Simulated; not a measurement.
A plane-wave DFT run (scalar-relativistic PAW potentials unless the input names others): input and command.

```yaml
crystal:
  lattice:
    - [4.46316509, 4.46316509, 0.0]
    - [-4.46316509, 4.46316509, 0.0]
    - [0.0, 0.0, 8.35925339]
  atoms:
    - { symbol: B, position: [0.0, 0.0, 0.0] }
    - { symbol: B, position: [0.5, 0.5, 0.5] }
    - { symbol: P, position: [0.5, 0.0, 0.75] }
    - { symbol: P, position: [0.0, 0.5, 0.25] }
basis:
  ecutwfc: 420
kpoints:
  mp_grid: { grid: [8, 8, 6] }
hamiltonian:
  xc: pbesol
scf:
  occupations: { method: gaussian, width: 0.02 }
  max_iter: 50
output:
  forces: true
  eigenvalues: true
  stress: true
```

```bash
dft run input.yaml --threads 1 --pin off --max-ram 2560MiB --backend cpu --events-out ev --progress --plain --runs-dir out
```

Abridged log:
```
Basis set: ecut = 420 eV, 6575 PW (Γ), exchange–correlation on 90×90×120 points (8 copies of the dense FFT grid, shifted against one another)
Bands: 12, of which v1, the nominal top of the filled ones, is band 8 counted from 1 (7 counted from 0)
Symmetry: 16 space group operations
k-points: 60 of 384 (time reversal used)
SCF iter   1: F=—  HF=-1764.812132 eV  |F-HF|=—  |Δ(HF+E_count)|=         —  Δρ=7.44e-3  dr2=7.37e-1  ethr=1.77e-3  ⟨swp⟩=6.3  Hψ=3799  notcnv=0
SCF iter   2: F=—  HF=-1764.756222 eV  |F-HF|=—  |Δ(HF+E_count)|=   5.59e-2  Δρ=2.62e-3  dr2=3.01e-2  ethr=1.77e-3  ⟨swp⟩=1.8  Hψ=1292  notcnv=0
SCF iter   3: F=—  HF=-1764.760726 eV  |F-HF|=—  |Δ(HF+E_count)|=   4.50e-3  Δρ=3.65e-3  dr2=4.53e-2  ethr=1.88e-4  ⟨swp⟩=3.5  Hψ=1488  notcnv=0
SCF iter   4: F=—  HF=-1764.754381 eV  |F-HF|=—  |Δ(HF+E_count)|=   6.35e-3  Δρ=4.32e-4  dr2=1.31e-3  ethr=1.88e-4  ⟨swp⟩=1.8  Hψ=931  notcnv=0
SCF iter   5: F=—  HF=-1764.754665 eV  |F-HF|=—  |Δ(HF+E_count)|=   2.84e-4  Δρ=5.86e-5  dr2=3.10e-5  ethr=8.16e-6  ⟨swp⟩=2.3  Hψ=1155  notcnv=0
SCF iter   6: F=—  HF=-1764.754673 eV  |F-HF|=—  |Δ(HF+E_count)|=   8.50e-6  Δρ=1.25e-5  dr2=6.57e-7  ethr=1.94e-7  ⟨swp⟩=2.2  Hψ=1208  notcnv=0
SCF iter   7: F=-1764.754674 eV  HF=-1764.754674 eV  |F-HF|=2.69e-8  |Δ(HF+E_count)|=   5.25e-7  Δρ=2.64e-6  dr2=4.71e-8  ethr=6.25e-10  ⟨swp⟩=7.2  Hψ=4031  notcnv=0
SCF 1 converged in 7 iterations: F = -1764.754674 eV  dr2 = 4.71e-8
SCF converged after 7 iterations
Free energy (F): -1764.754674 eV
Harris-Foulkes:  -1764.754674 eV  (|F-HF|=2.69e-8)
Internal energy: -1764.752539 eV  (E = F + TS)
E sigma→0 (E₀):  -1764.753606 eV
Entropy (-TS):   -0.002135 eV (-0.534 meV/atom)
Fermi energy:    -3.243916 eV
--- Forces (eV/Å), atoms counted from 1 ---
  atom   1  B      0.00000000     0.00000000     0.00000000
  atom   2  B      0.00000000     0.00000000     0.00000000
  atom   3  P      0.00000000     0.00000000     0.00000000
  atom   4  P      0.00000000     0.00000000     0.00000000
--- Stress (GPa, compression-positive) ---
       -3.147499       0.000000       0.000000
        0.000000      -3.147499       0.000000
        0.000000       0.000000      -2.765654
  P = ⅓ Tr σ = -3.0202 GPa (-30.202 kbar)
```

**Question.** The run was meant for a cell not far from equilibrium. What is wrong with this input?

**Answer.** The fault is a lattice typed in bohr (lattice vectors times 1.890). Setting it back cures it. The run converged all the same, with an energy at zero smearing 5.6 eV/atom above the reference's, pressure -3.02 GPa, largest force 0.000 eV/Å, no gap on the mesh, so convergence alone doesn't show that an input is right. A reference run of the cell with lattice vectors 2.3618 2.3618 0.0000; -2.3618 2.3618 0.0000; 0.0000 0.0000 4.4235 Å and the atoms in their places converged, and the end of its own relaxation has pressure -9.97 GPa, largest force 0.000 eV/Å, gap on the mesh 0.27 eV (its cell was held, or driven to that pressure on purpose).

The run took 15 s on 1 thread of Arm Neoverse V2 (shared host), peak memory 0.55 GiB.